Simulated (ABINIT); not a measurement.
# Cr (P6_3/mmc) in ABINIT: settings compared, part 2 of 2

ABINIT 10.8.3 (patched build). Earlier steps stand in the parts before.

**4. Band structure, PBEsol, collinear spin, ferromagnetic start**

File run.abi:

```
ndtset 2

pp_dirpath "./"
pseudos "Cr.GGA_PBE-JTH.xml"

acell 2.714 2.714 4.41 Angstrom
rprim
     1.0000000000     0.0000000000     0.0000000000
    -0.5000000000     0.8660254038     0.0000000000
     0.0000000000     0.0000000000     1.0000000000
ntypat 1
znucl 24
natom 2
typat 1 1
xred
     0.6666666667     0.3333333333     0.7500000000
     0.3333333333     0.6666666667     0.2500000000

ecut 28.0
pawecutdg 50.0
pawxcdev 0

ixc -116133

occopt 3
tsmear 0.05 eV

nsppol 2
spinat
     0.0000000000     0.0000000000     3.0000000000
     0.0000000000     0.0000000000     3.0000000000

nstep 100

iomode 3
prtwf 0
prteig 0
prtebands 0
prtden1 1

kptopt1 1
ngkpt1 9 9 5
nshiftk1 1
shiftk1 0.0 0.0 0.0
nband1 20
tolvrs1 1.0e-9

iscf2 -2
getden2 1
nband2 26
nbdbuf2 4
tolwfr2 1.0e-11
kptopt2 -7
ndivsm2 8
prteig2 1
kptbounds2
     0.0000000000     0.0000000000     0.0000000000
     0.5000000000     0.0000000000     0.0000000000
     0.3333333333     0.3333333333     0.0000000000
     0.0000000000     0.0000000000     0.0000000000
     0.0000000000     0.0000000000     0.5000000000
     0.5000000000     0.0000000000     0.5000000000
     0.3333333333     0.3333333333     0.5000000000
     0.0000000000     0.0000000000     0.5000000000
```

Potentials or basis: JTH PAW PBE v2.0.

Launch:

```console
$ abinit run.abi > log 2>&1
```

run.abo:

```text
.Version 10.8.3 of ABINIT
 DATASET    1 : space group P6_3/m m c (#194); Bravais hP (primitive hexag.)
================================================================================
 Values of the parameters that define the memory need for DATASET  1.
     intxc =       0    ionmov =       0      iscf =      17    lmnmax =      18
     lnmax =       6     mgfft =      40  mpssoang =       3    mqgrid =    3001
     natom =       2  nloc_mem =       2    nspden =       2   nspinor =       1
    nsppol =       2      nsym =      24    n1xccc =       1    ntypat =       1
    occopt =       3   xclevel =       2
       mpw =        1362          nfft =       29160          nkpt =          36
 PAW method is used; the additional fine FFT grid is defined by:
   mgfftf=        54    nfftf =     69984
================================================================================
================================================================================

 DATASET    2 : space group P6_3/m m c (#194); Bravais hP (primitive hexag.)
================================================================================
 Values of the parameters that define the memory need for DATASET  2.
     intxc =       0    ionmov =       0      iscf =      -2    lmnmax =      18
     lnmax =       6     mgfft =      40  mpssoang =       3    mqgrid =    3001
     natom =       2  nloc_mem =       2    nspden =       2   nspinor =       1
    nsppol =       2      nsym =      24    n1xccc =       1    ntypat =       1
    occopt =       3   xclevel =       2
       mpw =        1368          nfft =       29160          nkpt =          91
 PAW method is used; the additional fine FFT grid is defined by:
[... 2673 lines left out ...]
  -2.31512   -2.31195   -1.27178   -1.25835   -1.25746   -1.25589   -1.25474   -1.25413
[... 424 lines left out ...]
  -2.31364   -2.31364   -1.26337   -1.26337   -1.25623   -1.25623   -1.25594   -1.25594
   0.11455    0.11455    0.26763    0.26763    0.29007    0.29007    0.29358    0.29358
   0.35877    0.35877    0.36069    0.36069    0.81096    0.81096    0.97330    0.97330
   1.08623    1.08625
 kpt#  90, nband= 26, wtk=  1.00000, kpt=  0.0196  0.0196  0.5000 (reduced coord)
  -2.31371   -2.31371   -1.26330   -1.26330   -1.25590   -1.25590   -1.25583   -1.25583
   0.11103    0.11103    0.26957    0.26957    0.29076    0.29076    0.29162    0.29162
   0.35909    0.35909    0.35958    0.35958    0.80844    0.80844    0.98113    0.98113
   1.11944    1.12174
 kpt#  91, nband= 26, wtk=  1.00000, kpt=  0.0000  0.0000  0.5000 (reduced coord)
  -2.31374   -2.31374   -1.26328   -1.26328   -1.25579   -1.25579   -1.25579   -1.25579
   0.10985    0.10985    0.27027    0.27027    0.29096    0.29096    0.29096    0.29096
   0.35921    0.35921    0.35921    0.35921    0.80762    0.80762    0.98347    0.98347
   1.13405    1.13405

== END DATASET(S) ==============================================================
================================================================================

 -outvars: echo values of variables after computation  --------
            acell      5.1287167057E+00  5.1287167057E+00  8.3336922153E+00 Bohr
           etotal1    -1.7465113368E+02
            fcart1    -0.0000000000E+00 -0.0000000000E+00 -0.0000000000E+00
                      -0.0000000000E+00 -0.0000000000E+00 -0.0000000000E+00
            rprim      1.0000000000E+00  0.0000000000E+00  0.0000000000E+00
                      -5.0000000000E-01  8.6602540380E-01  0.0000000000E+00
                       0.0000000000E+00  0.0000000000E+00  1.0000000000E+00
           strten1     1.1551021780E-03  1.1551021764E-03  9.5852544930E-04
                       0.0000000000E+00  0.0000000000E+00  0.0000000000E+00
           xangst      1.3570000000E+00  7.8346431530E-01  3.3075000000E+00
                       9.6921692124E-19  1.5669286306E+00  1.1025000000E+00
             xred      6.6666666667E-01  3.3333333333E-01  7.5000000000E-01
                       3.3333333333E-01  6.6666666667E-01  2.5000000000E-01
 Calculation completed.
```

What came out:

* Free energy: -4752.4995 eV
* Pressure: -32.1 GPa
* Band gap on the k mesh: none (metal or under the smearing width)
* Net moment: 1.51 μB per cell
* Site moments: Cr +0.66 μB
* Valence electrons inside the program's atomic spheres: Cr 12.00 (radii [1.1156] Å)

Levels at the corners of the path, in eV from the Fermi level:
Spin up:
```csv
point,band 11,band 12,band 13,band 14,band 15,band 16,band 17,band 18,band 19,band 20
Γ,-0.61,-0.61,-0.56,-0.24,-0.24,0.22,0.22,0.50,1.47,1.47
M,-2.81,-1.09,-0.75,-0.64,-0.17,1.63,1.74,1.80,3.03,4.57
K,-2.24,-2.08,-0.98,-0.98,0.04,1.38,1.38,1.46,5.41,6.02
Γ,-0.61,-0.61,-0.56,-0.24,-0.24,0.22,0.22,0.50,1.47,1.47
A,-1.06,-1.06,-0.67,-0.67,-0.67,-0.67,1.12,1.12,1.12,1.12
L,-1.97,-1.97,0.32,0.32,0.80,0.80,1.73,1.73,2.63,2.63
H,-2.09,-2.09,-1.20,-1.20,0.17,0.17,1.59,1.59,6.36,6.36
A,-1.06,-1.06,-0.67,-0.67,-0.67,-0.67,1.12,1.12,1.12,1.12
```
Spin down:
```tsv
point	band 11	band 12	band 13	band 14	band 15	band 16	band 17	band 18
Γ	-0.03	0.03	0.03	0.41	0.41	0.75	0.91	0.91
M	-2.28	-0.74	-0.09	-0.03	0.37	2.33	2.47	2.50
K	-1.79	-1.59	-0.37	-0.37	0.69	1.99	1.99	2.19
Γ	-0.03	0.03	0.03	0.41	0.41	0.75	0.91	0.91
A	-0.59	-0.59	-0.03	-0.03	-0.03	-0.03	1.83	1.83
L	-1.43	-1.43	1.00	1.00	1.21	1.21	2.44	2.44
H	-1.56	-1.56	-0.71	-0.71	0.84	0.84	2.19	2.19
A	-0.59	-0.59	-0.03	-0.03	-0.03	-0.03	1.83	1.83
```

Caveat: the pressure on the cell as given is tens of GPa; the PAW data sets were made with another functional, which shifts forces and pressure a little.

**5. Band structure, RPBE, collinear spin, ferromagnetic start**

Changes to run.abi since step 4:

```diff
@@ -22,3 +22,3 @@
 
-ixc -116133
+ixc 15
```

Launch:

```console
$ abinit run.abi > log 2>&1
```

The run converged. Its results:

```
Free energy                                           : -4752.8659 eV
Pressure                                              : -20.6 GPa
Band gap on the k mesh                                : none (metal or under the smearing width)
Net moment                                            : 2.00 μB per cell
Site moments                                          : Cr +0.88 μB
Valence electrons inside the program's atomic spheres : Cr 12.00 (radii [1.1156] Å)
```

Stress tensor (GPa, compression positive):
```
-21.65   0.00   0.00
  0.00 -21.65   0.00
  0.00   0.00 -18.46
```

Levels at the corners of the path, in eV from the Fermi level:
Spin up:
| point | band 12 | band 13 | band 14 | band 15 | band 16 | band 17 | band 18 | band 19 |
| --- | --- | --- | --- | --- | --- | --- | --- | --- |
| Γ | -0.73 | -0.66 | -0.36 | -0.36 | 0.07 | 0.07 | 0.42 | 1.31 |
| M | -1.17 | -0.88 | -0.76 | -0.27 | 1.49 | 1.58 | 1.66 | 2.92 |
| K | -2.18 | -1.11 | -1.11 | -0.08 | 1.27 | 1.27 | 1.31 | 5.29 |
| Γ | -0.73 | -0.66 | -0.36 | -0.36 | 0.07 | 0.07 | 0.42 | 1.31 |
| A | -1.15 | -0.79 | -0.79 | -0.79 | -0.79 | 0.97 | 0.97 | 0.97 |
| L | -2.07 | 0.18 | 0.18 | 0.70 | 0.70 | 1.59 | 1.59 | 2.52 |
| H | -2.20 | -1.30 | -1.30 | 0.03 | 0.03 | 1.46 | 1.46 | 6.26 |
| A | -1.15 | -0.79 | -0.79 | -0.79 | -0.79 | 0.97 | 0.97 | 0.97 |
Spin down:
```
point  band 8  band 9  band 10  band 11  band 12  band 13  band 14  band 15  band 16  band 17
    Γ  -42.18   -6.99    -3.13     0.02     0.14     0.14     0.53     0.53     0.71     1.06
    M  -42.25   -2.72    -2.54    -2.19    -0.74     0.05     0.09     0.44     2.45     2.62
    K  -42.38   -1.96    -1.76    -1.76    -1.53    -0.25    -0.25     0.81     2.06     2.06
    Γ  -42.18   -6.99    -3.13     0.02     0.14     0.14     0.53     0.53     0.71     1.06
    A  -42.22   -4.95    -4.95    -0.55    -0.55     0.09     0.09     0.09     0.09     1.97
    L  -42.30   -2.88    -2.88    -1.35    -1.35     1.15     1.15     1.23     1.23     2.55
    H  -42.28   -1.50    -1.50    -1.47    -1.47    -0.65    -0.65     0.97     0.97     2.26
    A  -42.22   -4.95    -4.95    -0.55    -0.55     0.09     0.09     0.09     0.09     1.97
```

Caveat: the PAW data sets were made with another functional, which shifts forces and pressure a little.

**6. Band structure, BLYP, collinear spin, ferromagnetic start**

Changes to run.abi since step 5:

```diff
@@ -22,3 +22,3 @@
 
-ixc 15
+ixc -106131
```

Potentials or basis: JTH PAW PBE v2.0.

Launch:

```console
$ abinit run.abi > log 2>&1
```

The run converged. Its results:

- Free energy: -4754.6707 eV
- Pressure: -20.0 GPa
- Band gap on the k mesh: none (metal or under the smearing width)
- Net moment: 1.17 μB per cell
- Site moments: Cr +0.52 μB
- Valence electrons inside the program's atomic spheres: Cr 12.05 (radii [1.1156] Å)

Stress tensor (GPa, compression positive):
```
-22.31   0.00   0.00
  0.00 -22.31   0.00
  0.00   0.00 -15.52
```

Levels at the corners of the path, in eV from the Fermi level:
Spin up:
```csv
point,band 11,band 12,band 13,band 14,band 15,band 16,band 17,band 18,band 19,band 20
Γ,-0.55,-0.55,-0.53,-0.18,-0.18,0.26,0.26,0.79,1.51,1.51
M,-2.69,-0.89,-0.69,-0.55,-0.11,1.67,1.78,1.84,3.13,4.70
K,-2.12,-1.90,-0.90,-0.90,0.12,1.41,1.41,1.51,5.61,6.16
Γ,-0.55,-0.55,-0.53,-0.18,-0.18,0.26,0.26,0.79,1.51,1.51
A,-0.99,-0.99,-0.61,-0.61,-0.61,-0.61,1.16,1.16,1.16,1.16
L,-1.88,-1.88,0.37,0.37,0.93,0.93,1.77,1.77,2.79,2.79
H,-1.94,-1.94,-1.08,-1.08,0.22,0.22,1.61,1.61,6.54,6.54
A,-0.99,-0.99,-0.61,-0.61,-0.61,-0.61,1.16,1.16,1.16,1.16
```
Spin down:
```csv
point,band 12,band 13,band 14,band 15,band 16,band 17
Γ,-0.08,-0.08,0.29,0.29,0.81,0.81
M,-0.66,-0.18,-0.08,0.27,2.19,2.36
K,-1.56,-0.43,-0.43,0.59,1.84,1.84
Γ,-0.08,-0.08,0.29,0.29,0.81,0.81
A,-0.67,-0.14,-0.14,-0.14,-0.14,1.72
L,-1.50,0.91,0.91,1.22,1.22,2.30
H,-1.57,-0.74,-0.74,0.73,0.73,2.05
A,-0.67,-0.14,-0.14,-0.14,-0.14,1.72
```

Caveat: the PAW data sets were made with another functional, which shifts forces and pressure a little.

**7. Overview**

| level | gap on the mesh (eV) | pressure (GPa) | moment (μB) |
| --- | --- | --- | --- |
| PBE | none | -25.3 | 1.66 |
| LDA | none | -38.1 | 0.75 |
| PBEsol | none | -32.1 | 1.51 |
| RPBE | none | -20.6 | 2.00 |
| BLYP | none | -20.0 | 1.17 |

Alike in all rows: task band structure; potentials or basis JTH PAW PBE v2.0; spin collinear, ferromagnetic start; cell as given; k mesh 9 × 9 × 5; cutoff (eV) 762; smearing fermi-dirac 0.05 eV.

Every run on the cell as given and a fine mesh finds a metal. The pressure there spans -38.1 GPa (LDA) to -20.0 GPa (BLYP); a positive pressure means that this level wants a larger cell, a negative one a smaller.

Caveats: the PAW data sets were made with another functional, which shifts forces and pressure a little (some runs); the pressure on the cell as given is tens of GPa (some runs).

Absolute energies hang on the potentials; compare differences alone.
